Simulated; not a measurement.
# TiBrO: response properties, part 3 of 4

Aim: for TiBrO, find the equilibrium cell, relax to small forces and stress and compute its response.

DFT PBE+D3(BJ), scalar-relativistic, plane waves, PAW. Earlier steps stand in the parts before.

## Step 5: Relaxing to 0.001 eV/Å, with the smearing for a metal

The response runs start from a cell at rest, found with their own mesh and filling of the bands.

input.yaml

```yaml
crystal:
  lattice:
    - [3.3446316017, 0.0, 0.0]
    - [0.0, 3.9996892225, 0.0]
    - [0.0, 0.0, 7.8562863786]
  atoms:
    - { symbol: Ti, position: [0.0, 0.5, 0.0705309403] }
    - { symbol: Ti, position: [0.5, 0.0, 0.9294690597] }
    - { symbol: Br, position: [0.5, 0.5, 0.3245663975] }
    - { symbol: Br, position: [0.0, 0.0, 0.6754336025] }
    - { symbol: O, position: [0.5, 0.5, 0.935724787] }
    - { symbol: O, position: [0.0, 0.0, 0.064275213] }
basis:
  ecutwfc: 240.0
kpoints:
  mp_grid: { grid: [10, 10, 6] }
hamiltonian:
  xc: pbe
  dispersion: d3bj
scf:
  occupations: { method: fermi_dirac, width: 0.15 }
output:
  forces: true
  stress: true
  eigenvalues: true
  write_density: true
  write_potential: true
  elf: true
  volumetric_format: npy
relax:
  adjacent_minimum: "off"
  f_tol: 0.001
  max_steps: 60
  cell: { stress_tol: 0.01 }
```

Launch:

```console
> dft run input.yaml --threads 1 --pin off --max-ram 2560MiB --backend cpu --events-out ev --progress --plain --runs-dir out
```

The program printed:

```text
Warning: basis.ecutwfc = 240 eV is below the records' recommended 420 eV, and the density's cutoff is lower with it unless basis.ecutrho_ratio is high enough to keep the records' density cutoff: compare with a run at a higher cutoff
Warning: RAYON_NUM_THREADS=1 ignored (pool sized by the plan → 1); use --threads N
band count auto-derived: 32 (N_el = 50.0; filled up to band 25; 31 by the electrons, moments and atoms)
Engine: dft, x86_64-unknown-linux-gnu
Pseudopotentials: kind: paw
Pseudopotential: Ti, paw, valence charge 12, recommended cutoff 420 eV (normal), Ti.paw
Pseudopotential: Br, paw, valence charge 7, recommended cutoff 420 eV (normal), Br.paw
Pseudopotential: O, paw, valence charge 6, recommended cutoff 420 eV (normal), O.paw
Functional definition: PBE
  parameter kappa = 0.804
  parameter beta = 0.06672455060314922
  exchange = pbe_x(kappa = kappa, mu = beta*pi^2/3)
  correlation = pbe_c(beta = beta)
Crystal: 6 atoms, lattice volume = 105.097 Å³
Basis set: ecut = 240 eV, 869 PW (Γ), exchange–correlation on 36×48×80 points (8 copies of the dense FFT grid, shifted against one another)
Bands: 32, of which v1, the nominal top of the filled ones, is band 25 counted from 1 (24 counted from 0)
Symmetry: 8 space group operations
Space group: Pmmn (ITA 59), of the structure as read, at distance tolerance 4.7e-5 Å
k-points: 144 of 600
Non-local potential: Ti, projectors of the file, l = 0: 3, l = 1: 2, l = 2: 3, l = 3: 1
Non-local potential: Br, projectors of the file, l = 0: 2, l = 1: 2, l = 2: 2
Non-local potential: O, projectors of the file, l = 0: 2, l = 1: 2, l = 2: 1
PAW form: soft (Blöchl's): semilocal exchange-correlation on the pseudo side does not see the compensation charge
PAW one-centre angular grid: Ti, 590 points (default); XC on 64 Gauss nodes
PAW one-centre angular grid: Br, 110 points (default); XC on 64 Gauss nodes
PAW one-centre angular grid: O, 110 points (default); XC on 64 Gauss nodes
Initial density: superposition of atomic densities (neutral atoms: chi_scale 0, normalization atom), corrected by the library's trained network
Initial wavefunctions: pseudopotential atomic-orbital guess
Functional: x = pbe(κ = 0.804, μ = 0.2195149727645171), c = pbe(β = 0.06672455060314922)
SCF iter   1: F=—  HF=-11702.588642 eV  |F-HF|=—  |Δ(HF+E_count)|=         —  Δρ=4.31e-2  dr2=6.78e-1  ethr=1.77e-3  ⟨swp⟩=6.2  Hψ=20673  notcnv=0
preconditioner: auto → LDOS  [metal: Δε(μ)=0.085 eV  Ē_g=9.428 eV  σ=0.150 eV  W_gap=0.14  n_scr=22 (ndim 8)  ℏωp=21.1 eV  f_vac=0.067  D(μ)=2.24/eV (n_scr^D=12)  β→1.0]
SCF iter   2: F=—  HF=-11702.529564 eV  |F-HF|=—  |Δ(HF+E_count)|=   5.91e-2  Δρ=2.97e-2  dr2=6.58e-1  ethr=1.36e-3  ⟨swp⟩=2.6  Hψ=10705  notcnv=0
SCF iter   3: F=—  HF=-11702.332118 eV  |F-HF|=—  |Δ(HF+E_count)|=   1.97e-1  Δρ=3.60e-3  dr2=8.63e-3  ethr=1.32e-3  ⟨swp⟩=2.4  Hψ=8197  notcnv=0
SCF iter   4: F=—  HF=-11702.330110 eV  |F-HF|=—  |Δ(HF+E_count)|=   2.01e-3  Δρ=1.38e-3  dr2=2.29e-3  ethr=1.73e-5  ⟨swp⟩=3.4  Hψ=10433  notcnv=0
SCF iter   5: F=—  HF=-11702.329720 eV  |F-HF|=—  |Δ(HF+E_count)|=   3.89e-4  Δρ=4.63e-4  dr2=1.67e-4  ethr=4.58e-6  ⟨swp⟩=2.1  Hψ=6275  notcnv=0
SCF iter   6: F=—  HF=-11702.329694 eV  |F-HF|=—  |Δ(HF+E_count)|=   2.66e-5  Δρ=1.08e-4  dr2=1.83e-5  ethr=3.34e-7  ⟨swp⟩=2.2  Hψ=7100  notcnv=0
SCF iter   7: F=—  HF=-11702.325655 eV  |F-HF|=—  |Δ(HF+E_count)|=   4.04e-3  Δρ=5.03e-5  dr2=1.58e-6  ethr=3.67e-8  ⟨swp⟩=2.9  Hψ=8906  notcnv=0
SCF iter   8: F=—  HF=-11702.325655 eV  |F-HF|=—  |Δ(HF+E_count)|=   1.25e-7  Δρ=1.35e-5  dr2=1.21e-7  ethr=3.16e-9  ⟨swp⟩=2.3  Hψ=6949  notcnv=0
SCF iter   9: F=-11702.325655 eV  HF=-11702.325655 eV  |F-HF|=3.82e-9  |Δ(HF+E_count)|=   6.88e-9  Δρ=2.27e-6  dr2=5.36e-9  ethr=2.00e-10  ⟨swp⟩=10.1  Hψ=32801  notcnv=0
SCF 1 converged in 9 iterations: F = -11702.325655 eV  dr2 = 5.36e-9
relax step   1: F+E_penalty+E_count = -11702.32565485 eV  Δ(F+E_penalty+E_count) = +0.000e0 eV  max|allowed force component| = 2.508e-1 eV/Å  Δτ_max = 0.0000 Å  P = +0.215 GPa  Ω = 105.097 Å³  (9 SCF iters, dr2 threshold 1.00e-7 eV, accepted)
[... from here on, the SCF cycles and remarks between the steps are left out, and one step in 2 is shown ...]
relax step   2: F+E_penalty+E_count = -11703.54634807 eV  Δ(F+E_penalty+E_count) = -1.221e0 eV  max|allowed force component| = 8.804e-2 eV/Å  Δτ_max = 0.1040 Å  P = +8.188 GPa  Ω = 100.909 Å³  energy of the carried Pulay correction = +1.428e0 eV  (7 SCF iters, dr2 threshold 6.00e-7 eV, rejected (line search))
relax step   4: F+E_penalty+E_count = -11702.43937780 eV  Δ(F+E_penalty+E_count) = -1.137e-1 eV  max|allowed force component| = 5.978e-2 eV/Å  Δτ_max = 0.0229 Å  P = -0.090 GPa  Ω = 104.791 Å³  energy of the carried Pulay correction = +1.026e-1 eV  (10 SCF iters, accepted)
relax step   6: F+E_penalty+E_count = -11702.44767985 eV  Δ(F+E_penalty+E_count) = -2.038e-2 eV  max|allowed force component| = 9.518e-3 eV/Å  Δτ_max = 0.0060 Å  P = +0.015 GPa  Ω = 104.768 Å³  energy of the carried Pulay correction = +1.104e-1 eV  (5 SCF iters, dr2 threshold 2.44e-7 eV, accepted)
relax step   8: F+E_penalty+E_count = -11702.33006042 eV  Δ(F+E_penalty+E_count) = +1.091e-1 eV  max|allowed force component| = 7.416e-3 eV/Å  Δτ_max = 0.0000 Å  P = -0.678 GPa  Ω = 104.793 Å³  stress off target by 1.71e0 GPa  SCF on the basis re-selected at this cell (its energy is not comparable with the rows above)  (10 SCF iters)
relax step  10: F+E_penalty+E_count = -11702.44698378 eV  Δ(F+E_penalty+E_count) = -5.376e-2 eV  max|allowed force component| = 4.745e-3 eV/Å  Δτ_max = 0.0025 Å  P = -0.017 GPa  Ω = 104.432 Å³  energy of the carried Pulay correction = +1.147e-1 eV  (4 SCF iters, dr2 threshold 3.42e-7 eV, accepted)
relax step  12: F+E_penalty+E_count = -11702.46083453 eV  Δ(F+E_penalty+E_count) = -3.745e-3 eV  max|allowed force component| = 1.865e-4 eV/Å  Δτ_max = 0.0003 Å  P = -0.000 GPa  Ω = 104.391 Å³  energy of the carried Pulay correction = +1.285e-1 eV  (6 SCF iters, dr2 threshold 4.31e-10 eV, accepted)
relax step  14: F+E_penalty+E_count = -11702.38504633 eV  Δ(F+E_penalty+E_count) = -4.665e-2 eV  max|allowed force component| = 3.554e-3 eV/Å  Δτ_max = 0.0025 Å  P = -0.094 GPa  Ω = 104.242 Å³  energy of the carried Pulay correction = +4.598e-2 eV  (4 SCF iters, dr2 threshold 6.00e-7 eV, accepted)
relax step  16: F+E_penalty+E_count = -11702.41824330 eV  Δ(F+E_penalty+E_count) = -9.025e-3 eV  max|allowed force component| = 2.223e-3 eV/Å  Δτ_max = 0.0002 Å  P = +0.009 GPa  Ω = 104.144 Å³  energy of the carried Pulay correction = +7.915e-2 eV  (6 SCF iters, dr2 threshold 2.20e-9 eV, rejected (line search))
relax step  18: F+E_penalty+E_count = -11702.33247021 eV  Δ(F+E_penalty+E_count) = +8.322e-2 eV  max|allowed force component| = 1.629e-3 eV/Å  Δτ_max = 0.0000 Å  P = -0.078 GPa  Ω = 104.151 Å³  stress off target by 3.68e-1 GPa  SCF on the basis re-selected at this cell (its energy is not comparable with the rows above)  (8 SCF iters)
relax step  20: F+E_penalty+E_count = -11702.34195395 eV  Δ(F+E_penalty+E_count) = -7.392e-3 eV  max|allowed force component| = 5.360e-4 eV/Å  Δτ_max = 0.0007 Å  P = -0.006 GPa  Ω = 104.116 Å³  energy of the carried Pulay correction = +9.319e-3 eV  (5 SCF iters, dr2 threshold 2.19e-8 eV, accepted)
relax step  22: F+E_penalty+E_count = -11702.31897383 eV  Δ(F+E_penalty+E_count) = +1.553e-2 eV  max|allowed force component| = 1.977e-4 eV/Å  Δτ_max = 0.0014 Å  P = +0.004 GPa  Ω = 104.158 Å³  energy of the carried Pulay correction = -1.560e-2 eV  (4 SCF iters, dr2 threshold 1.19e-7 eV, accepted)
relax step  24: F+E_penalty+E_count = -11702.31959921 eV  Δ(F+E_penalty+E_count) = +1.710e-2 eV  max|allowed force component| = 4.035e-4 eV/Å  Δτ_max = 0.0012 Å  P = +0.004 GPa  Ω = 104.204 Å³  energy of the carried Pulay correction = -1.716e-2 eV  (4 SCF iters, dr2 threshold 1.04e-7 eV, accepted)
relax step  26: F+E_penalty+E_count = -11702.31243611 eV  Δ(F+E_penalty+E_count) = +2.269e-2 eV  max|allowed force component| = 4.139e-4 eV/Å  Δτ_max = 0.0014 Å  P = +0.005 GPa  Ω = 104.268 Å³  energy of the carried Pulay correction = -2.273e-2 eV  (4 SCF iters, dr2 threshold 9.09e-8 eV, accepted)
relax step  28: F+E_penalty+E_count = -11702.30937010 eV  Δ(F+E_penalty+E_count) = +2.937e-2 eV  max|allowed force component| = 6.849e-4 eV/Å  Δτ_max = 0.0017 Å  P = -0.144 GPa  Ω = 104.352 Å³  energy of the carried Pulay correction = -2.937e-2 eV  (5 SCF iters, dr2 threshold 7.10e-8 eV, accepted)
relax step  30: F+E_penalty+E_count = -11702.32893290 eV  Δ(F+E_penalty+E_count) = -1.923e-3 eV  max|allowed force component| = 9.037e-4 eV/Å  Δτ_max = 0.0001 Å  P = -0.007 GPa  Ω = 104.294 Å³  energy of the carried Pulay correction = -9.838e-3 eV  (5 SCF iters, dr2 threshold 4.23e-9 eV, accepted)
relax step  32: F+E_penalty+E_count = -11702.33587731 eV  Δ(F+E_penalty+E_count) = -6.595e-3 eV  max|allowed force component| = 7.475e-4 eV/Å  Δτ_max = 0.0000 Å  P = +0.056 GPa  Ω = 104.293 Å³  stress off target by 1.64e-1 GPa  SCF on the basis re-selected at this cell (its energy is not comparable with the rows above)  (7 SCF iters)
relax step  34: F+E_penalty+E_count = -11702.32513517 eV  Δ(F+E_penalty+E_count) = -5.223e-3 eV  max|allowed force component| = 4.789e-4 eV/Å  Δτ_max = 0.0004 Å  P = +0.001 GPa  Ω = 104.323 Å³  energy of the carried Pulay correction = -1.077e-2 eV  (5 SCF iters, dr2 threshold 2.96e-8 eV, accepted)
relax step  36: F+E_penalty+E_count = -11702.32378291 eV  Δ(F+E_penalty+E_count) = +1.208e-2 eV  max|allowed force component| = 9.180e-5 eV/Å  Δτ_max = 0.0008 Å  P = +0.002 GPa  Ω = 104.356 Å³  energy of the carried Pulay correction = -1.210e-2 eV  (4 SCF iters, dr2 threshold 6.15e-8 eV, accepted)
relax step  38: F+E_penalty+E_count = -11702.32302688 eV  Δ(F+E_penalty+E_count) = +1.233e-2 eV  max|allowed force component| = 2.611e-4 eV/Å  Δτ_max = 0.0007 Å  P = +0.001 GPa  Ω = 104.391 Å³  energy of the carried Pulay correction = -1.235e-2 eV  (4 SCF iters, dr2 threshold 5.80e-8 eV, accepted)
relax step  40: F+E_penalty+E_count = -11702.32616140 eV  Δ(F+E_penalty+E_count) = +1.197e-2 eV  max|allowed force component| = 2.651e-4 eV/Å  Δτ_max = 0.0007 Å  P = -0.002 GPa  Ω = 104.425 Å³  energy of the carried Pulay correction = -1.199e-2 eV  (4 SCF iters, dr2 threshold 5.37e-8 eV, accepted)
relax step  42: F+E_penalty+E_count = -11702.32280328 eV  Δ(F+E_penalty+E_count) = +1.170e-2 eV  max|allowed force component| = 2.691e-4 eV/Å  Δτ_max = 0.0006 Å  P = +0.035 GPa  Ω = 104.458 Å³  energy of the carried Pulay correction = -1.172e-2 eV  (4 SCF iters, dr2 threshold 4.91e-8 eV, accepted)
relax step  44: F+E_penalty+E_count = -11702.31511553 eV  Δ(F+E_penalty+E_count) = +4.541e-4 eV  max|allowed force component| = 1.229e-3 eV/Å  Δτ_max = 0.0000 Å  P = +0.006 GPa  Ω = 104.481 Å³  energy of the carried Pulay correction = -1.941e-2 eV  (7 SCF iters, dr2 threshold 3.68e-10 eV, accepted)
relax step  46: F+E_penalty+E_count = -11702.33344692 eV  Δ(F+E_penalty+E_count) = -1.928e-2 eV  max|allowed force component| = 3.663e-3 eV/Å  Δτ_max = 0.0000 Å  P = +0.056 GPa  Ω = 104.484 Å³  stress off target by 1.30e-1 GPa  SCF on the basis re-selected at this cell (its energy is not comparable with the rows above)  (8 SCF iters)
relax step  48: F+E_penalty+E_count = -11702.30793216 eV  Δ(F+E_penalty+E_count) = +9.884e-3 eV  max|allowed force component| = 4.410e-4 eV/Å  Δτ_max = 0.0005 Å  P = +0.010 GPa  Ω = 104.558 Å³  energy of the carried Pulay correction = -2.554e-2 eV  (5 SCF iters, dr2 threshold 3.91e-9 eV, accepted)
relax step  50: F+E_penalty+E_count = -11702.32981221 eV  Δ(F+E_penalty+E_count) = -2.414e-2 eV  max|allowed force component| = 2.985e-3 eV/Å  Δτ_max = 0.0000 Å  P = +0.040 GPa  Ω = 104.565 Å³  stress off target by 1.19e-1 GPa  SCF on the basis re-selected at this cell (its energy is not comparable with the rows above)  (8 SCF iters)
relax step  52: F+E_penalty+E_count = -11702.31239210 eV  Δ(F+E_penalty+E_count) = +3.032e-3 eV  max|allowed force component| = 1.595e-4 eV/Å  Δτ_max = 0.0002 Å  P = +0.002 GPa  Ω = 104.614 Å³  energy of the carried Pulay correction = -1.744e-2 eV  (6 SCF iters, dr2 threshold 5.29e-10 eV, accepted)
relax step  54: F+E_penalty+E_count = -11702.31760649 eV  Δ(F+E_penalty+E_count) = +1.047e-2 eV  max|allowed force component| = 2.596e-4 eV/Å  Δτ_max = 0.0005 Å  P = +0.004 GPa  Ω = 104.643 Å³  energy of the carried Pulay correction = -1.048e-2 eV  (5 SCF iters, dr2 threshold 2.04e-8 eV, accepted)
Step cancelled. What follows is not a result of the run: it is the report of the last solve that finished, which converged after 5 SCF iterations.
Free energy (F): -11702.317606 eV
Harris-Foulkes:  -11702.317606 eV  (|F-HF|=1.00e-9)
Internal energy: -11702.115304 eV  (E = F + TS)
E sigma→0 (E₀):  -11702.216455 eV
Entropy (-TS):   -0.202303 eV (-33.717 meV/atom)
Fermi energy:    8.464607 eV
--- Per-component energies (eV) ---
  E_band       = -499.009266
  E_kinetic    = 1192.922635
  E_local      = -5957.649812  (includes V_loc(G=0)·N_el)
  E_nonlocal   = 235.212106
  E_hartree    = 2560.634365
  E_xc         = -880.778507
  E_vxc        = -651.803209  (∫ρ·V_xc dr)
  E_paw        = -6901.329896  (= ΣΔE_a)
  E_vpaw       = -438.989526  (= ΣTr[D̂ρ^β])
  E_aug_tail   = 0.030715  (compensation charges beyond the density's cutoff)
  E_ewald      = -1949.413164
  E_disp       = -1.743746  (pairwise vdW)
  E_smearing   = -0.202303  (= −TS)
  E_closure    = -0.000000  (closes the sum)
  Σ components = -11702.317606   (vs F -11702.317606, Δ=0.00e0)
--- Forces (eV/Å), atoms counted from 1 ---
  atom   1  Ti     0.00000000     0.00000000    -0.00020805
  atom   2  Ti     0.00000000     0.00000000     0.00020805
  atom   3  Br     0.00000000     0.00000000     0.00018396
  atom   4  Br     0.00000000     0.00000000    -0.00018396
  atom   5  O      0.00000000     0.00000000     0.00025960
  atom   6  O      0.00000000     0.00000000    -0.00025960
  max |Σ_I F_I| component: 0.00e0 eV/Å
--- Stress (GPa, compression-positive) ---
      -53.057222       0.000000       0.000000
        0.000000     -51.964615       0.000000
        0.000000       0.000000     -56.430838
  P = ⅓ Tr σ = -53.8176 GPa (-538.176 kbar)
--- Band table (eV; the first three rows and the last of 144) ---
[... 4 lines left out ...]
End of that report.
Error: SIGTERM received: cancelled by the caller after 54 completed ionic steps
```

Run time: 8.3 min. Hardware: 1 thread of Intel Xeon Platinum 8488C (Sapphire Rapids), shared host.

The run hit its time limit, so its numbers aren't used.

[end of part 3 of 4]
